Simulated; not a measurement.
Zn4Si2H2O9 — electrostatic potentials at the Zn nuclei

Cell: a computed structure from the Materials Project (it need not be an observed phase), taken as it stands.

Space group Cm (No. 8); a = 9.7353, b = 11.0101, c = 5.2001 Å, β = 122.03°.

| site | Wyckoff | site symmetry | x | y | z |
| --- | --- | --- | --- | --- | --- |
| Zn1 | 4b | 1 | 0.2118 | 0.1566 | 0.2113 |
| Zn2 | 4b | 1 | 0.7933 | 0.8392 | 0.8000 |
| Si | 4b | 1 | 0.5014 | 0.6432 | 0.4945 |
| H7 | 2a | m | 0.4339 | 0.0000 | 0.4062 |
| H8 | 2a | m | 0.6723 | 0.0000 | 0.4195 |
| O9 | 4b | 1 | 0.5024 | 0.6602 | 0.8082 |
| O11 | 4b | 1 | 0.6626 | 0.7049 | 0.5244 |
| O12 | 4b | 1 | 0.3345 | 0.2993 | 0.2051 |
| O15 | 2a | m | 0.3158 | 0.0000 | 0.2678 |
| O16 | 2a | m | 0.6871 | 0.0000 | 0.6210 |
| O17 | 2a | m | 0.9996 | 0.0000 | 0.4038 |

One atom of each set is listed; the run and its k-mesh use a cell of 17 atoms with edges of 7.35, 7.35, 5.20 Å.

The numbers come from a DFT calculation (PBE, plane waves and PAW, scalar-relativistic, 420 eV cutoff, Γ-centred 3×3×5 k-points, Fermi–Dirac smearing 0.02 eV).

The potential at a nucleus is that of all electrons and the other nuclei. A higher potential binds the core electrons more strongly, so differences between sites of one element are the initial-state part of core-level shifts.

Task: Rank the Zn sites by the potential at the nucleus, lowest first, and give each against the lowest.
A. Zn1: 4 O at 1.94–2.00 Å; also 1 O at 3.23 Å
B. Zn2: 4 O at 1.97–2.01 Å; also 1 O at 3.22 Å

Result: A (0.00 V), B (0.16 V).

The largest force is 0.3 eV/Å, so the atoms aren't at the calculated equilibrium and relaxing them would move these values.

Cost: the run behind this (17 atoms in its input) took 21 s on one thread of Intel Xeon 6975P-C (Granite Rapids). Command: `dft run input.yaml --threads 1 --pin off --max-ram 2560MiB --backend cpu --events-out ev --progress --plain --runs-dir out`. The host was shared, so the time is rough. The program was a development build.
